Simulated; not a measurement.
ZrBrN:

```
Zr Br N
1.0
     3.61974    0.00000    0.00000
     0.00000    4.11929    0.00000
     0.00000    0.00000    9.02239
Zr Br N
2 2 2
Direct
  0.50000 0.00000 0.90199
  0.00000 0.50000 0.09801
  0.50000 0.50000 0.32986
  0.00000 0.00000 0.67014
  0.50000 0.50000 0.96949
  0.00000 0.00000 0.03051
```

The cell is a database's computed one.

Base run:

- Program: an electronic-structure code
- Functional: PBEsol
- Potentials or basis: all-electron LAPW, scalar-relativistic
- Cutoff: 294 eV
- Density cutoff: 1177 eV
- Basis error allowed: 0.002 eV/atom
- k mesh: 7 × 7 × 3
- Occupations: fermi-dirac, width 0.05 eV
- Spin: no spin polarisation

Its results: band gap on the k mesh 1.75 eV, direct; pressure -2.1 GPa; largest force 0.232 eV/Å.

Problem. The run is repeated on the same cell with these changes: functional from PBEsol to r2SCAN. What comes out?

Solution. Band gap on the k mesh 2.21 eV, direct; pressure -0.1 GPa; largest force 0.038 eV/Å.

r2SCAN gives the wider gap, since meta-GGAs in the generalised Kohn-Sham scheme recover part of the derivative discontinuity.

Caveats: this functional lacks dispersion, which binds the layers, so the pressure and a relaxed spacing across them are unreliable (some runs).

Not every run made on this cell is shown here.

Wall times with 6 atoms in the input: PBEsol band structure, 16 s; r2SCAN band structure, 16 s. They ran on 4 threads of Intel Xeon 6975P-C (Granite Rapids). The times give a sense of scale, and aren't a controlled comparison. The hosts were shared with other jobs. The program was a development build.
